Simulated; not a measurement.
Input and steps of a relaxation of cell and atoms on LaNbO4 (I4_1/a) from a database of computed structures (r2SCAN). It starts from the PBE minimum.

```yaml
crystal:
  lattice:
    - [-2.7162730434, 2.7162730434, 5.8687972237]
    - [2.7162730434, -2.7162730434, 5.8687972237]
    - [2.7162730434, 2.7162730434, -5.8687972237]
  atoms:
    - { symbol: La, position: [0.0, 0.0, 0.0] }
    - { symbol: La, position: [0.75, 0.25, 0.5] }
    - { symbol: Nb, position: [0.5, 0.5, 0.0] }
    - { symbol: Nb, position: [0.25, 0.75, 0.5] }
    - { symbol: O, position: [0.660688079, 0.5730815931, 0.4038274392] }
    - { symbol: O, position: [0.3230815931, 0.4192541538, 0.4123935141] }
    - { symbol: O, position: [1.0068606397, 0.910688079, 0.5876064859] }
    - { symbol: O, position: [0.1692541538, 0.2568606397, 0.5961725608] }
    - { symbol: O, position: [0.5807458462, -0.0068606397, 0.9038274392] }
    - { symbol: O, position: [0.7431393603, 0.339311921, 0.9123935141] }
    - { symbol: O, position: [0.4269184069, 0.8307458462, 0.0876064859] }
    - { symbol: O, position: [0.089311921, 0.6769184069, 0.0961725608] }
kpoints:
  mp_grid: { grid: [6, 6, 6] }
hamiltonian:
  xc: r2scan
scf:
  occupations: { method: fermi_dirac, width: 0.02 }
relax:
  f_tol: 0.005
  cell: {}
```

The trajectory has 8 recorded frames, each with positions in Å and forces in eV/Å. Some frames, the last among them, repeat a geometry solved again on a basis re-selected at its cell; pressure is positive in compression.

Step 1: energy 0.0 meV/atom from step 1, largest force component 0.185 eV/Å, pressure -2.79 GPa
```xyz
12
Lattice="-2.7163 2.7163 5.8688 2.7163 -2.7163 5.8688 2.7163 2.7163 -5.8688" Properties=species:S:1:pos:R:3:forces:R:3 pbc="T T T"
La    0.0000    0.0000    0.0000    0.0000    0.0000    0.0000
La    0.0000    2.7163    2.9344    0.0000    0.0000    0.0000
Nb    0.0000    0.0000    5.8688    0.0000    0.0000    0.0000
Nb    2.7163    0.0000    2.9344    0.0000    0.0000    0.0000
O     0.8589    1.3349    4.8708   -0.0878   -0.1847    0.1072
O     1.3814    0.8589    1.9364    0.1847   -0.0878    0.1072
O     1.3349    1.8573    7.8052   -0.1847    0.0878    0.1072
O     1.8573    1.3814   -0.9980    0.0878    0.1847    0.1072
O     0.8589    4.0511   -1.9364   -0.0878   -0.1847   -0.1072
O     1.3814    3.5752    0.9980    0.1847   -0.0878   -0.1072
O     1.3349   -0.8589    6.8668   -0.1847    0.0878   -0.1072
O     1.8573   -1.3349    3.9324    0.0878    0.1847   -0.1072
```

Step 2: energy -0.6 meV/atom from step 1, largest force component 0.101 eV/Å, pressure +2.35 GPa
```xyz
12
Lattice="-2.6874 2.6874 5.7716 2.6874 -2.6874 5.7716 2.6874 2.6874 -5.7716" Properties=species:S:1:pos:R:3:forces:R:3 pbc="T T T"
La    0.0000    0.0000    0.0000    0.0000    0.0000    0.0000
La    0.0000    2.6874    2.8858    0.0000    0.0000    0.0000
Nb    0.0000    0.0000    5.7716    0.0000    0.0000    0.0000
Nb    2.6874    0.0000    2.8858    0.0000    0.0000    0.0000
O     0.8728    1.3116    4.7727   -0.0165   -0.1014    0.0217
O     1.3757    0.8728    1.8870    0.1014   -0.0165    0.0217
O     1.3116    1.8145    7.6585   -0.1014    0.0165    0.0217
O     1.8145    1.3757   -0.9988    0.0165    0.1014    0.0217
O     0.8728    3.9990   -1.8870   -0.0165   -0.1014   -0.0217
O     1.3757    3.5602    0.9988    0.1014   -0.0165   -0.0217
O     1.3116   -0.8728    6.7704   -0.1014    0.0165   -0.0217
O     1.8145   -1.3116    3.8846    0.0165    0.1014   -0.0217
```

Task: How does the relaxation go on, and where does it end?

Result:
Step 3: energy -2.5 meV/atom from step 1, largest force component 0.029 eV/Å, pressure -0.15 GPa
```xyz
12
Lattice="-2.7057 2.7057 5.8023 2.7057 -2.7057 5.8023 2.7057 2.7057 -5.8023" Properties=species:S:1:pos:R:3:forces:R:3 pbc="T T T"
La    0.0000    0.0000    0.0000    0.0000    0.0000    0.0000
La    0.0000    2.7057    2.9011    0.0000    0.0000    0.0000
Nb    0.0000    0.0000    5.8023    0.0000    0.0000    0.0000
Nb    2.7057    0.0000    2.9011    0.0000    0.0000    0.0000
O     0.8763    1.3113    4.8028   -0.0055    0.0294   -0.0037
O     1.3945    0.8763    1.9017   -0.0294   -0.0055   -0.0037
O     1.3113    1.8294    7.7040    0.0294    0.0055   -0.0037
O     1.8294    1.3945   -0.9995    0.0055   -0.0294   -0.0037
O     0.8763    4.0170   -1.9017   -0.0055    0.0294    0.0037
O     1.3945    3.5821    0.9995   -0.0294   -0.0055    0.0037
O     1.3113   -0.8763    6.8018    0.0294    0.0055    0.0037
O     1.8294   -1.3113    3.9006    0.0055   -0.0294    0.0037
```

Step 4: energy -2.5 meV/atom from step 1, largest force component 0.015 eV/Å, pressure -0.10 GPa
```xyz
12
Lattice="-2.7025 2.7025 5.8178 2.7025 -2.7025 5.8178 2.7025 2.7025 -5.8178" Properties=species:S:1:pos:R:3:forces:R:3 pbc="T T T"
La    0.0000    0.0000    0.0000    0.0000    0.0000    0.0000
La    0.0000    2.7025    2.9089    0.0000    0.0000    0.0000
Nb    0.0000    0.0000    5.8178    0.0000    0.0000    0.0000
Nb    2.7025    0.0000    2.9089    0.0000    0.0000    0.0000
O     0.8694    1.3158    4.8179   -0.0074   -0.0155    0.0129
O     1.3867    0.8694    1.9090    0.0155   -0.0074    0.0129
O     1.3158    1.8331    7.7268   -0.0155    0.0074    0.0129
O     1.8331    1.3867   -0.9999    0.0074    0.0155    0.0129
O     0.8694    4.0183   -1.9090   -0.0074   -0.0155   -0.0129
O     1.3867    3.5719    0.9999    0.0155   -0.0074   -0.0129
O     1.3158   -0.8694    6.8176   -0.0155    0.0074   -0.0129
O     1.8331   -1.3158    3.9088    0.0074    0.0155   -0.0129
```

Step 5 (rejected): energy -2.5 meV/atom from step 1, largest force component 0.022 eV/Å, pressure +0.12 GPa
```xyz
12
Lattice="-2.7032 2.7032 5.8128 2.7032 -2.7032 5.8128 2.7032 2.7032 -5.8128" Properties=species:S:1:pos:R:3:forces:R:3 pbc="T T T"
La    0.0000    0.0000    0.0000    0.0000    0.0000    0.0000
La    0.0000    2.7032    2.9064    0.0000    0.0000    0.0000
Nb    0.0000    0.0000    5.8128    0.0000    0.0000    0.0000
Nb    2.7032    0.0000    2.9064    0.0000    0.0000    0.0000
O     0.8687    1.3160    4.8154    0.0146    0.0193   -0.0219
O     1.3872    0.8687    1.9090   -0.0193    0.0146   -0.0219
O     1.3160    1.8345    7.7218    0.0193   -0.0146   -0.0219
O     1.8345    1.3872   -0.9974   -0.0146   -0.0193   -0.0219
O     0.8687    4.0192   -1.9090    0.0146    0.0193    0.0219
O     1.3872    3.5719    0.9974   -0.0193    0.0146    0.0219
O     1.3160   -0.8687    6.8102    0.0193   -0.0146    0.0219
O     1.8345   -1.3160    3.9038   -0.0146   -0.0193    0.0219
```

Step 6: energy -2.5 meV/atom from step 1, largest force component 0.002 eV/Å, pressure -0.01 GPa
```xyz
12
Lattice="-2.7027 2.7027 5.8153 2.7027 -2.7027 5.8153 2.7027 2.7027 -5.8153" Properties=species:S:1:pos:R:3:forces:R:3 pbc="T T T"
La    0.0000    0.0000    0.0000    0.0000    0.0000    0.0000
La    0.0000    2.7027    2.9077    0.0000    0.0000    0.0000
Nb    0.0000    0.0000    5.8153    0.0000    0.0000    0.0000
Nb    2.7027    0.0000    2.9077    0.0000    0.0000    0.0000
O     0.8695    1.3155    4.8162    0.0001   -0.0019    0.0012
O     1.3872    0.8695    1.9085    0.0019    0.0001    0.0012
O     1.3155    1.8332    7.7238   -0.0019   -0.0001    0.0012
O     1.8332    1.3872   -0.9992   -0.0001    0.0019    0.0012
O     0.8695    4.0182   -1.9085    0.0001   -0.0019   -0.0012
O     1.3872    3.5722    0.9992    0.0019    0.0001   -0.0012
O     1.3155   -0.8695    6.8145   -0.0019   -0.0001   -0.0012
O     1.8332   -1.3155    3.9069   -0.0001    0.0019   -0.0012
```

Step 7: energy -2.5 meV/atom from step 1, largest force component 0.000 eV/Å, pressure 0.00 GPa
```xyz
12
Lattice="-2.7031 2.7031 5.8122 2.7031 -2.7031 5.8122 2.7031 2.7031 -5.8122" Properties=species:S:1:pos:R:3:forces:R:3 pbc="T T T"
La    0.0000    0.0000    0.0000    0.0000    0.0000    0.0000
La    0.0000    2.7031    2.9061    0.0000    0.0000    0.0000
Nb    0.0000    0.0000    5.8122    0.0000    0.0000    0.0000
Nb    2.7031    0.0000    2.9061    0.0000    0.0000    0.0000
O     0.8702    1.3152    4.8133   -0.0003   -0.0003   -0.0001
O     1.3879    0.8702    1.9072    0.0003   -0.0003   -0.0001
O     1.3152    1.8329    7.7194   -0.0003    0.0003   -0.0001
O     1.8329    1.3879   -0.9990    0.0003    0.0003   -0.0001
O     0.8702    4.0184   -1.9072   -0.0003   -0.0003    0.0001
O     1.3879    3.5733    0.9990    0.0003   -0.0003    0.0001
O     1.3152   -0.8702    6.8112   -0.0003    0.0003    0.0001
O     1.8329   -1.3152    3.9051    0.0003    0.0003    0.0001
```

Step 8: energy -2.4 meV/atom from step 1, largest force component 0.000 eV/Å, pressure +0.01 GPa
```xyz
12
Lattice="-2.7031 2.7031 5.8122 2.7031 -2.7031 5.8122 2.7031 2.7031 -5.8122" Properties=species:S:1:pos:R:3:forces:R:3 pbc="T T T"
La    0.0000    0.0000    0.0000    0.0000    0.0000    0.0000
La    0.0000    2.7031    2.9061    0.0000    0.0000    0.0000
Nb    0.0000    0.0000    5.8122    0.0000    0.0000    0.0000
Nb    2.7031    0.0000    2.9061    0.0000    0.0000    0.0000
O     0.8702    1.3152    4.8133   -0.0002   -0.0002   -0.0001
O     1.3879    0.8702    1.9072    0.0002   -0.0002   -0.0001
O     1.3152    1.8329    7.7194   -0.0002    0.0002   -0.0001
O     1.8329    1.3879   -0.9990    0.0002    0.0002   -0.0001
O     0.8702    4.0184   -1.9072   -0.0002   -0.0002    0.0001
O     1.3879    3.5733    0.9990    0.0002   -0.0002    0.0001
O     1.3152   -0.8702    6.8112   -0.0002    0.0002    0.0001
O     1.8329   -1.3152    3.9051    0.0002    0.0002    0.0001
```

In 7 steps the volume changed by -1.9 %; between the first SCF and the last, each on a basis chosen for its cell, the energy fell by 2.4 meV an atom. Final cell: space group I4_1/a (No. 88), tetragonal; conventional cell a = 5.406 Å, c = 11.624 Å, 14.16 Å³ an atom. La has 8 O at 2.51 Å; Nb has 4 O at 1.87 Å; O has 1 Nb at 1.87 Å and 2 La at 2.51 Å.

Task: It ran on 1 × NVIDIA H100 80GB HBM3 with 2 threads of AMD EPYC 7R13 Processor (Zen 3) (shared host), load about 5.9 per core. About how long did it take, and what peak of host memory did it reach?

Result: About 60 s, with a peak of 1.2 GiB.

Calculated for a static, non-magnetic cell.
